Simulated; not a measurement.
Runs of the program on NbC (Niobocarbide). It takes space group Fm-3m (No. 225, cubic). The conventional cell has a = 4.469 Å, b = 4.469 Å, c = 4.469 Å, α = 90.00°, β = 90.00°, γ = 90.00°. Around Nb (site symmetry m-3m) lie 6 C at 2.23 Å. Around C (site symmetry m-3m) lie 6 Nb at 2.23 Å.

| task | level | cell | cutoff (eV) | smearing | gap on the mesh (eV) | pressure (GPa) | relaxed volume (Å³/atom) |
| --- | --- | --- | --- | --- | --- | --- | --- |
| relaxation of cell and atoms | PBE+D4 | relaxed | - | fermi-dirac 0.05 eV | - | 0.0 | 11.09 |
| relaxation of cell and atoms | PBE+D3(BJ) | relaxed | - | fermi-dirac 0.05 eV | - | 0.0 | 11.01 |
| relaxation of cell and atoms | RPBE | relaxed | - | fermi-dirac 0.05 eV | - | 0.0 | (a) |
| single point | PBE | as given | 288 | gaussian 0.011 eV | none | 3.1 | - |
| relaxation of cell and atoms | RPBE+D3(BJ) | relaxed | - | fermi-dirac 0.05 eV | - | 0.0 | 9.97 |
| single point | PBE | as given | 288 | gaussian 0.027 eV | none | 3.1 | - |

Alike in all rows: potentials or basis all-electron LAPW, scalar-relativistic; no spin polarisation; k mesh 10 × 10 × 10; basis error allowed 0.001 eV/atom.

Task: Fill in the values left out.

Result: (a) 11.42.

Caveats: the volume moved by -11 % from the deposited cell, more than functionals usually miss (some runs).

A k mesh can miss the band edges, and the runs leave out spin-orbit coupling on Nb.

A gap of «none» marks a metal or a gap under the smearing width.

Wall time of the runs with 2 atoms in the input: PBE single point (2 runs), 6 s each; PBE+D3(BJ) cell relaxation, 17 s; PBE+D4 cell relaxation, 17 s; RPBE cell relaxation, 20 s; RPBE+D3(BJ) cell relaxation, 24 s. They ran on one thread of Arm Neoverse V2. This isn't a like-for-like benchmark. The hosts were shared with other jobs. The program was a development build.
